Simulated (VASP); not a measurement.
**BaF2 in VASP: one cell, several levels of theory**

Aim: gap, levels, forces and stress of BaF2 (fluorite), under -4.0 % equal strain in all directions at fixed geometry. Runs: PBE, r2SCAN. The results are then set beside those of the unnamed code for the same cell.

The runs shown are made with VASP 6.6.1. PAW datasets, plane waves. Calculated at 0 K for a non-magnetic cell.

**Experimental background.**

EXAFS at the Ba L₃ edge on powdered undoped crystal at 300 K gives Ba–F 2.685 Å, Ba–Ba 4.384 Å and third-shell Ba–F 5.141 Å, each ± 0.014 Å and identical to the crystallographic distance tabulated beside it [1]. Thermal expansion and zero-point motion lengthen these distances by roughly 0.4% over a static lattice, or about 0.01 Å in the first shell and 0.02 Å in the third.

In the crossluminescence excitation spectrum of a cleaved single crystal at 300 K, transitions from the Ba 5p core band to the conduction band set in at 18.1 eV [1]. This is not the fundamental gap, which opens from the F 2p states. Spin-orbit splitting raises the upper 5p level, lowering the onset by roughly 0.7 eV relative to a calculation without it; electron–hole attraction lowers it further.

Far-infrared spectra of films on a (111) BaF₂ substrate show the substrate phonon at 186 cm⁻¹ [2], where the transverse optical mode is usually found.

Ellipsometry of an evaporated film about 660 Å thick on chromium gives a best-fit index of 1.456 ± 0.002 at the mercury green line [3], lower than the index of the bulk crystal by roughly 0.02.

Sources

[1] "Effect of local environment on crossluminescence kinetics in SrF2:Ba and CaF2:Ba solid solutions" (2015, arXiv:1506.02325)
[2] "Interband absorption edge in topological insulators Bi$_2$(Te$_{1-x}$Se$_x$)$_3$" (2017, arXiv:1711.08177)
[3] "Treasure of the Past VII: Measurement of the Thickness and Refractive Index of Very Thin Films and the Optical Properties of Surfaces by Ellipsometry" (2001, doi:10.6028/jres.106.025)

The runs below aren't set against these values.

### 1 The system as given

The cell comes from an earlier relaxation with r2SCAN in another program.

Space group Fm-3m (No. 225), cubic; conventional cell a = 5.947 Å, 17.52 Å³ an atom. Ba has 8 F at 2.57 Å; F has 4 Ba at 2.57 Å.

Structure file:

```cif
data_structure
_symmetry_space_group_name_H-M 'Fm-3m'
_symmetry_Int_Tables_number 225
_cell_length_a 5.9466
_cell_length_b 5.9466
_cell_length_c 5.9466
_cell_angle_alpha 90.000
_cell_angle_beta 90.000
_cell_angle_gamma 90.000
_cell_volume 210.28
loop_
_atom_site_label
_atom_site_type_symbol
_atom_site_symmetry_multiplicity
_atom_site_Wyckoff_symbol
_atom_site_fract_x
_atom_site_fract_y
_atom_site_fract_z
_atom_site_occupancy
Ba1 Ba 4 a 0.00000 0.00000 0.00000 1
F1 F 8 c 0.25000 0.75000 0.75000 1
```

### 2 Single point with PBE

The input, INCAR:

```
ENCUT = 520.000000
SIGMA = 0.020000
EDIFF = 1.00e-07
GGA = PE
PREC = Accurate
IBRION = -1
ISIF = 2
ISMEAR = -1
NBANDS = 19
NELM = 120
NSW = 0
LASPH = .TRUE.
LCHARG = .FALSE.
LWAVE = .FALSE.
LREAL = .FALSE.
```

The input, KPOINTS:

```
KPOINTS created by Atomic Simulation Environment
0
Gamma
8 8 8
0 0 0
```

The input, KPOINTS_OPT:

```
special points
7
Reciprocal
0.0000000000 0.0000000000 0.0000000000 1
0.5000000000 0.0000000000 0.5000000000 1
0.6250000000 0.2500000000 0.6250000000 1
0.3750000000 0.3750000000 0.7500000000 1
0.5000000000 0.5000000000 0.5000000000 1
0.5000000000 0.2500000000 0.7500000000 1
0.0000000000 0.2447920000 -0.2447920000 1
```

The input, POSCAR:

```
Ba F
 1.0000000000000000
     0.0000000000000000    2.9732772210000000    2.9732772210000000
     2.9732772210000000    0.0000000000000000    2.9732772210000000
     2.9732772210000000    2.9732772210000000    0.0000000000000000
 Ba  F
   1   2
Cartesian
  0.0000000000000000  0.0000000000000000  0.0000000000000000
  1.4866386105000000  1.4866386105000000  1.4866386105000000
  4.4599158315000000  4.4599158315000000  4.4599158315000000
```

Potentials: the recommended PBE PAW datasets, 24 valence electrons in the neutral cell.

On the command line:

```bash
$ mpirun -np 1 vasp_std
```

Printed to the terminal (iteration lines stand in OSZICAR):

```text
POSCAR found type information on POSCAR BaF
 POSCAR found :  2 types and       3 ions
 LDA part: xc-table for (Slater+PW92), standard interpolation
 POSCAR, INCAR and KPOINTS ok, starting setup
 FFT: planning ... GRIDC
 FFT: planning ... GRID_SOFT
 FFT: planning ... GRID
 WAVECAR not read
 entering main loop
 Start KPOINTS_OPT (optional k-point list driver)
k-point batch [1-7\7]
```

OSZICAR:

```text
N       E                     dE             d eps       ncg     rms          rms(c)
DAV:   1     0.142718554373E+03    0.14272E+03   -0.13422E+04  1110   0.120E+03
DAV:   2    -0.116258051917E+02   -0.15434E+03   -0.14891E+03  1346   0.266E+02
DAV:   3    -0.184349865329E+02   -0.68092E+01   -0.67810E+01  1426   0.557E+01
DAV:   4    -0.185207972042E+02   -0.85811E-01   -0.85684E-01  1314   0.627E+00
DAV:   5    -0.185227232998E+02   -0.19261E-02   -0.19260E-02  1285   0.704E-01    0.950E+00
DAV:   6    -0.167443059772E+02    0.17784E+01   -0.68886E+00  1150   0.227E+01    0.519E+00
DAV:   7    -0.167589058697E+02   -0.14600E-01   -0.41907E-01  1216   0.447E+00    0.273E+00
DAV:   8    -0.167767218669E+02   -0.17816E-01   -0.70442E-02  1111   0.266E+00    0.415E-01
DAV:   9    -0.167808476936E+02   -0.41258E-02   -0.21533E-02  1180   0.107E+00    0.130E-01
DAV:  10    -0.167835681164E+02   -0.27204E-02   -0.38157E-03  1126   0.439E-01    0.850E-02
DAV:  11    -0.167835809642E+02   -0.12848E-04   -0.69380E-04  1277   0.203E-01    0.338E-02
DAV:  12    -0.167835753123E+02    0.56519E-05   -0.75189E-05  1168   0.635E-02    0.687E-03
DAV:  13    -0.167835755030E+02   -0.19071E-06   -0.67229E-06  1292   0.202E-02    0.196E-03
DAV:  14    -0.167835757350E+02   -0.23200E-06   -0.27731E-07  1224   0.411E-03    0.824E-04
DAV:  15    -0.167835758510E+02   -0.11598E-06   -0.11686E-07   950   0.266E-03    0.317E-04
DAV:  16    -0.167835758372E+02    0.13808E-07   -0.80363E-09   646   0.716E-04
   1 F= -.16783576E+02 E0= -.16783576E+02  d E =-.856973E-11
       N       E                     dE             ncg
DAV:   1     0.877365664590E+03   -0.56718E+04      266
DAV:   2    -0.140252719269E+03   -0.10176E+04      325
DAV:   3    -0.187635556741E+03   -0.47383E+02      366
DAV:   4    -0.188392632558E+03   -0.75708E+00      300
DAV:   5    -0.188417555858E+03   -0.24923E-01      339
DAV:   6    -0.188418507612E+03   -0.95175E-03      327
DAV:   7    -0.188418519682E+03   -0.12069E-04      350
DAV:   8    -0.188418519974E+03   -0.29222E-06      263
DAV:   9    -0.188418519980E+03   -0.64292E-08      186
```

The lines after F= are the extra pass for the points of KPOINTS_OPT, at fixed density; their E is not a total energy.

OUTCAR, selected sections:

```text
k-points           NKPTS =     29   k-points in BZ     NKDIM =     29   number of bands    NBANDS=     19

   NELECT =      24.0000    total number of electrons

   dimension x,y,z NGX =    32 NGY =   32 NGZ =   32
   dimension x,y,z NGXF=    64 NGYF=   64 NGZF=   64

  energy-cutoff  :      520.00
  volume of cell :       52.57
      direct lattice vectors                 reciprocal lattice vectors
     0.000000000  2.973277221  2.973277221    -0.168164609  0.168164609  0.168164609
     2.973277221  0.000000000  2.973277221     0.168164609 -0.168164609  0.168164609
     2.973277221  2.973277221  0.000000000     0.168164609  0.168164609 -0.168164609

 k-points in reciprocal lattice and weights: KPOINTS created by Atomic Simulation Env
   0.00000000  0.00000000  0.00000000       0.002
   0.12500000  0.00000000  0.00000000       0.016
   0.25000000  0.00000000  0.00000000       0.016
   0.37500000  0.00000000  0.00000000       0.016
   0.50000000  0.00000000  0.00000000       0.008
   0.12500000  0.12500000  0.00000000       0.012
   0.25000000  0.12500000  0.00000000       0.047
   0.37500000  0.12500000  0.00000000       0.047
[... 21 more k-points ...]

 E-fermi :  -1.0242

 k-point     1 :       0.0000    0.0000    0.0000
  band No.  band energies     occupation
      1     -24.4151      2.00000
      2     -20.6603      2.00000
      3     -20.3456      2.00000
      4      -8.9763      2.00000
      5      -8.9763      2.00000
      6      -8.9763      2.00000
      7      -3.4287      2.00000
      8      -3.4287      2.00000
      9      -3.4287      2.00000
     10      -1.6481      2.00000
     11      -1.6481      2.00000
     12      -1.6481      2.00000
     13       5.8170      0.00000
     14       8.1152      0.00000
     15       8.1152      0.00000
     16      10.9228      0.00000
     17      10.9228      0.00000
     18      10.9228      0.00000
     19      14.7886      0.00000

 k-point     2 :       0.1250    0.0000    0.0000
  band No.  band energies     occupation
      1     -24.3591      2.00000
      2     -20.6825      2.00000
      3     -20.4182      2.00000
      4      -9.0236      2.00000
      5      -9.0179      2.00000
      6      -9.0179      2.00000
      7      -3.3424      2.00000
      8      -3.3424      2.00000
      9      -3.1998      2.00000
     10      -1.7748      2.00000
     11      -1.6659      2.00000
     12      -1.6659      2.00000
     13       6.2051      0.00000
     14       8.1124      0.00000
     15       8.1124      0.00000
     16      10.7061      0.00000
     17      10.9284      0.00000
     18      10.9284      0.00000
     19      14.1127      0.00000

 k-point     3 :       0.2500    0.0000    0.0000
  band No.  band energies     occupation
      1     -24.2137      2.00000
      2     -20.7618      2.00000
      3     -20.5769      2.00000
      4      -9.1192      2.00000
      5      -9.1137      2.00000
      6      -9.1137      2.00000
      7      -3.1530      2.00000
      8      -3.1530      2.00000
      9      -2.6567      2.00000
     10      -2.0264      2.00000
     11      -1.6877      2.00000
     12      -1.6877      2.00000
     13       7.0647      0.00000
     14       8.1207      0.00000
     15       8.1207      0.00000
     16      10.2111      0.00000
     17      10.9576      0.00000
     18      10.9576      0.00000
     19      13.1297      0.00000

 k-point     4 :       0.3750    0.0000    0.0000
  band No.  band energies     occupation
      1     -24.0501      2.00000
      2     -20.9254      2.00000
      3     -20.6710      2.00000
      4      -9.2036      2.00000
      5      -9.2036      2.00000
      6      -9.1939      2.00000
      7      -2.9992      2.00000
      8      -2.9992      2.00000
      9      -2.2822      2.00000
     10      -2.0541      2.00000
     11      -1.6699      2.00000
     12      -1.6698      2.00000
     13       7.8314      0.00000
     14       8.1477      0.00000
     15       8.1477      0.00000
     16       9.4672      0.00000
     17      11.0141      0.00000
     18      11.0141      0.00000
     19      13.2064      0.00000

 k-point     5 :       0.5000    0.0000    0.0000
  band No.  band energies     occupation
      1     -23.9751      2.00000
      2     -21.0152      2.00000
      3     -20.6943      2.00000
      4      -9.2393      2.00000
      5      -9.2393      2.00000
      6      -9.2199      2.00000
      7      -2.9487      2.00000
      8      -2.9487      2.00000
      9      -2.3293      2.00000
     10      -1.8483      2.00000
     11      -1.6478      2.00000
     12      -1.6478      2.00000
     13       8.1640      0.00000
     14       8.1640      0.00000
     15       8.3737      0.00000
     16       8.7614      0.00000
     17      11.0494      0.00000
     18      11.0494      0.00000
     19      13.8320      0.00000

 k-point     6 :       0.1250    0.1250    0.0000
  band No.  band energies     occupation
      1     -24.3402      2.00000
      2     -20.6873      2.00000
      3     -20.4447      2.00000
      4      -9.0825      2.00000
      5      -9.0825      2.00000
      6      -8.9368      2.00000
      7      -3.2609      2.00000
      8      -3.2609      2.00000
      9      -3.2182      2.00000
     10      -1.9509      2.00000
     11      -1.6089      2.00000
     12      -1.6089      2.00000
     13       6.3240      0.00000
     14       7.9350      0.00000
     15       8.3088      0.00000
     16      10.5297      0.00000
     17      10.9775      0.00000
     18      10.9775      0.00000
     19      14.8412      0.00000

 k-point     7 :       0.2500    0.1250    0.0000
  band No.  band energies     occupation
      1     -24.2234      2.00000
      2     -20.7359      2.00000
      3     -20.5872      2.00000
      4      -9.1920      2.00000
      5      -9.1911      2.00000
      6      -8.9503      2.00000
      7      -3.1039      2.00000
      8      -3.0659      2.00000
      9      -2.7903      2.00000
     10      -2.2251      2.00000
     11      -1.6235      2.00000
     12      -1.5934      2.00000
     13       6.8880      0.00000
     14       7.9699      0.00000
     15       8.4518      0.00000
     16      10.0783      0.00000
     17      11.0283      0.00000
     18      11.0413      0.00000
     19      13.7859      0.00000

[... the tables of k-points 8 to 29 left out ...]

  Total        4.3400867      4.3400867      4.3400867     -0.0000000      0.0000000     -0.0000000
  in kB      132.2734792    132.2734792    132.2734792     -0.0000000      0.0000000     -0.0000000
  external PRESSURE =     132.2734792 kB  Pullay stress =       0.0000000 kB

 POSITION                                       TOTAL-FORCE (eV/Angst)
 -----------------------------------------------------------------------------------
      0.00000      0.00000      0.00000        -0.000000     -0.000000     -0.000000
      1.48664      1.48664      1.48664         0.000000     -0.000000      0.000000
      4.45992      4.45992      4.45992        -0.000000      0.000000     -0.000000
 -----------------------------------------------------------------------------------
    total drift:                               -0.000000     -0.000000      0.000000

  FREE ENERGIE OF THE ION-ELECTRON SYSTEM (eV)
  ---------------------------------------------------
  free  energy   TOTEN  =       -16.7835758372 eV

  energy  without entropy=      -16.7835758372  energy(sigma->0) =      -16.78357584
```

Hardware: 1 MPI rank of Intel Xeon Platinum 8488C, shared host.

The levels at the points of KPOINTS_OPT are read from vasprun.xml.

Band energies at the special points (eV, zero at the top of v, the last band that the electrons fill by count):

| point | v−1 | v | c | c+1 |
| --- | --- | --- | --- | --- |
| Γ | -0.18 | -0.18 | 7.29 | 9.59 |
| X | -0.24 | -0.24 | 7.42 | 9.61 |
| U | -0.31 | -0.28 | 7.72 | 10.05 |
| K | -0.31 | -0.28 | 7.72 | 10.05 |
| L | -0.18 | -0.18 | 9.63 | 9.63 |
| W | -0.42 | -0.36 | 7.74 | 10.35 |

Gap with PBE: 7.29 eV, valence top at (0.00, 0.24, -0.24), conduction bottom at Γ. Least direct gap: 7.47 eV. Pressure: 13.23 GPa; the forces vanish within 0.01 eV/Å.

[end of part 1 of 2]

Wall time of the runs with 3 atoms in the input: PBE single point, 23 s; r2SCAN single point, 65 s. They ran on one MPI rank of Intel Xeon Platinum 8488C. Each time covers all that its run computed. The machines were shared, so the times are rough.
